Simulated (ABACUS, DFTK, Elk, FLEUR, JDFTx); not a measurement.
# Fitting the PBEsol energy curve of GaP

```xyz
2
Lattice="0.0000 2.7252 2.7252 2.7252 0.0000 2.7252 2.7252 2.7252 0.0000" Properties=species:S:1:pos:R:3 pbc="T T T"
Ga    0.0000    0.0000    0.0000
P     4.0879    4.0879    4.0879
```

The cell was scaled at fixed shape and fractions and run with JDFTx, PseudoDojo-SR-PBEsol-0.4.1-standard with smoothed tails, cutoff 1088 eV; PBEsol, k mesh 8 × 8 × 8 on the cell of 2 atoms, fermi-dirac occupations of 0.05 eV, no spin polarisation, no spin-orbit coupling. Energies are those that the program minimises, any entropy of the smearing included.

```tsv
V (Å³/atom)	energy over the lowest row (meV/atom)
19.0260	17.289
19.4308	6.512
19.8356	0.928
20.2404	0.000
20.6452	3.246
21.0500	?
21.4548	20.562
```

Task: Fit the third-order Birch-Murnaghan form, give V0, B0 and B′, and predict the energy left open.

Result: With y = (V0/V)^(2/3), E = E0 + (9 V0 B0/16) [(y - 1)³ B′ + (y - 1)² (6 - 4y)]. Least squares through the rows shown give V0 = 20.1224 Å³/atom, E0 = -0.180 meV, B0 = 84.64 GPa (1 eV/Å³ = 160.218 GPa) and B′ = 4.45, with a largest miss of 0.002 meV. At V = 21.0500 the form with these constants gives 10.227 meV; the run gave 10.235 meV an atom. Other set-ups at this level, from all their volumes (Å³/atom, GPa): ABACUS, PseudoDojo NC SR 0.4.1 PBEsol standard, plane waves: V0 20.121, B0 84.65; DFTK, PseudoDojo SR PBEsol 0.4.1 standard (PBEsol): V0 20.122, B0 84.65; Elk, all-electron APW+lo, large basis: V0 20.111, B0 84.94; FLEUR, all-electron, FLAPW: V0 20.104, B0 84.95. Measured volume: 20.24 Å³/atom at 298 K (a printed reference work), so the fit lies -0.6 % from it. The runs are for a static lattice.

Wall times with 2 atoms in the input, where recorded: PBEsol single point in Elk, 6.8 min on 4 threads of AMD EPYC 7R43 (Zen 3). The times give a sense of scale. The hosts were shared, so the times are rough.
